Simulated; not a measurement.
SiO2 (P3_121) under strain

SiO2 (P3_121) from a database of computed structures, relaxed with r2SCAN in a PAW code. The symmetry is P3_121 (No. 152, trigonal); conventional cell a = 4.920 Å, c = 5.415 Å, 12.61 Å³ an atom. Around Si lie 4 O at 1.61–1.62 Å; around O lie 2 Si at 1.61–1.62 Å.

The axes x, y and z are those of this cell:
```
Si O
1.0
     4.91955    0.00000    0.00000
    -2.45977    4.26045    0.00000
     0.00000    0.00000    5.41495
Si O
3 6
Direct
  0.53111 0.53111 0.00000
  0.00000 0.46889 0.66667
  0.46889 0.00000 0.33333
  0.26918 0.41312 0.78442
  0.58688 0.85607 0.11775
  0.14393 0.73082 0.45109
  0.41312 0.26918 0.21558
  0.73082 0.14393 0.54891
  0.85607 0.58688 0.88225
```

Unstrained: With PBE the valence top lies at K and the conduction bottom at Γ, 5.946 eV higher; the smallest vertical gap, at Γ–A (0.10 of the way from Γ), is 6.232 eV. The r2SCAN gap is indirect, 6.601 eV (K to Γ), below the direct gap of 6.886 eV at Γ–A (0.10 of the way from Γ). With HSE06 the valence top lies at K and the conduction bottom at Γ, 7.785 eV higher; the smallest vertical gap, at Γ–A (0.10 of the way from Γ), is 8.081 eV. Meshes: PBE 6×6×6, r2SCAN 6×6×6, HSE06 6×6×4. Strains are changes of length per length. After each strain the atoms were relaxed again with r2SCAN within the symmetry that the strain leaves, so tilts or polar shifts that break it weren't tested; points keep the names that they have in the unstrained zone. Spin-unpolarised throughout; all numbers are computed.

Changes of the least gap in eV (an overlap counts as a negative gap):

| strain | volume change (%) | space group | PBE | r2SCAN | HSE06 | energy rise, r2SCAN (meV/atom) |
| --- | --- | --- | --- | --- | --- | --- |
| epitaxial -3.0 % in the xy plane, free normal strain +0.80 % | -5.2 | P3_121 | +0.167 | +0.197 | +0.191 | 7.1 |
| epitaxial -2.0 % in the xy plane, free normal strain +0.51 % | -3.5 | P3_121 | +0.112 | +0.132 | +0.128 | 3.1 |
| epitaxial -1.0 % in the xy plane, free normal strain +0.27 % | -1.7 | P3_121 | +0.056 | +0.066 | +0.064 | 0.8 |
| epitaxial +1.0 % in the xy plane, free normal strain -0.19 % | +1.8 | P3_121 | -0.058 | -0.068 | -0.066 | 0.7 |
| epitaxial +2.0 % in the xy plane, free normal strain -0.41 % | +3.6 | P3_121 | -0.115 | -0.136 | -0.131 | 2.7 |
| epitaxial +3.0 % in the xy plane, free normal strain -0.58 % | +5.5 | P3_121 | -0.173 | -0.204 | -0.197 | 6.0 |

Epitaxial -3.0 % in the xy plane, free normal strain +0.80 %. HSE06: the gap goes from 7.785 to 7.976 eV (+0.191 eV). Stress change with r2SCAN, compression positive: xx +3.15, yy +3.15, zz -0.03 GPa.

Epitaxial -2.0 % in the xy plane, free normal strain +0.51 %. HSE06: the gap goes from 7.785 to 7.913 eV (+0.128 eV). Stress change with r2SCAN, compression positive: xx +2.01, yy +2.01, zz -0.01 GPa.

Epitaxial -1.0 % in the xy plane, free normal strain +0.27 %. HSE06: the gap goes from 7.785 to 7.849 eV (+0.064 eV). Stress change with r2SCAN, compression positive: xx +0.95, yy +0.95, zz -0.03 GPa.

Epitaxial +1.0 % in the xy plane, free normal strain -0.19 %. HSE06: the gap goes from 7.785 to 7.719 eV (-0.066 eV). Stress change with r2SCAN, compression positive: xx -0.90, yy -0.90, zz -0.03 GPa.

Epitaxial +2.0 % in the xy plane, free normal strain -0.41 %. HSE06: the gap goes from 7.785 to 7.654 eV (-0.131 eV). Stress change with r2SCAN, compression positive: xx -1.71, yy -1.71, zz -0.02 GPa.

Epitaxial +3.0 % in the xy plane, free normal strain -0.58 %. HSE06: the gap goes from 7.785 to 7.588 eV (-0.197 eV). Stress change with r2SCAN, compression positive: xx -2.44, yy -2.44, zz -0.02 GPa.

The meshes of the hybrids are coarse, so their gaps aren't converged to the digits shown.

Wall-clock times with 9 atoms in the input: PBE single point (7 runs), 4.5 to 5.2 s each on 2 threads; r2SCAN single point (7 runs), 9.8 to 13 s each on 2 threads; HSE06 single point (7 runs), 37 to 50 s each on one NVIDIA H100 GPU, with 2 threads. They ran on 2 threads of AMD EPYC 7R13 (Zen 3), plus one NVIDIA H100 GPU for 7 of the runs. The times give a sense of scale, and aren't a controlled comparison. The hosts were shared, and the program was a development build.
